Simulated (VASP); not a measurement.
**SrHI under changes of volume**

One of the cells (23.491 Å³/atom); the others are scaled copies at fixed shape and fractional positions:

```
CELL_PARAMETERS angstrom
4.27133 0.00000 0.00000
0.00000 4.27133 0.00000
0.00000 0.00000 7.72535
ATOMIC_POSITIONS crystal
I 0.50000 0.00000 0.33976
I 0.00000 0.50000 0.66024
Sr 0.50000 0.00000 0.83823
Sr 0.00000 0.50000 0.16177
H 0.50000 0.50000 0.00000
H 0.00000 0.00000 0.00000
```

```yaml
Program: VASP 6.6.1
Functional: LDA
Potentials_or_basis: VASP PAW LDA potentials, release 64 (I, Sr_sv, H)
Cutoff: 520 eV
k_mesh: 6 × 6 × 4
Occupations: gaussian, width 0.02 eV
Spin: no spin polarisation
```

```tsv
volume (Å³/atom)	energy over the lowest point (meV/atom)	pressure (GPa)	gap on the mesh (eV)	largest force (eV/Å)
22.551	4.88	1.7	2.55	0.063
23.021	1.20	0.8	2.62	0.027
23.491	0.00	0.0	2.69	0.006
23.960	1.06	-0.7	2.75	0.038
24.430	?	?	?	?
```

Task: What does the run at 24.430 Å³/atom give?

Result: Energy over the lowest point 4.12 meV/atom; pressure -1.4 GPa; gap on the mesh 2.81 eV; largest force 0.068 eV/Å.

Worked out: A Birch-Murnaghan fit of order 2 (a polynomial in V^(-2/3)) to the other rows has its minimum at 23.50 Å³/atom with B0 = V·E''(V) = 38 GPa at fixed shape and positions, which overstates the stiffness. It gives 4.15 meV/atom at 24.430 Å³/atom, against the run's 4.12, and -dE/dV = -1.4 GPa, against -1.4. A straight line through the other rows of the gap, of slope 3.32 eV per unit of ln V (its deformation potential), extrapolates to 2.82 eV, against the run's 2.81.

Energies are extrapolated to zero smearing.

Caveats: spin-orbit coupling is left out, which moves the levels of the heavy elements.

A mesh can miss the band edges.

Timing: 5 timed runs behind this (LDA equation of state; inputs of 6 atoms) needed 62 to 82 s of wall time each (median 65 s), on 2 MPI ranks of Intel Xeon Platinum 8488C (Sapphire Rapids). Launch command: `mpirun -np 2 vasp_std > vasp.out`. The hosts were shared, so the times are rough.
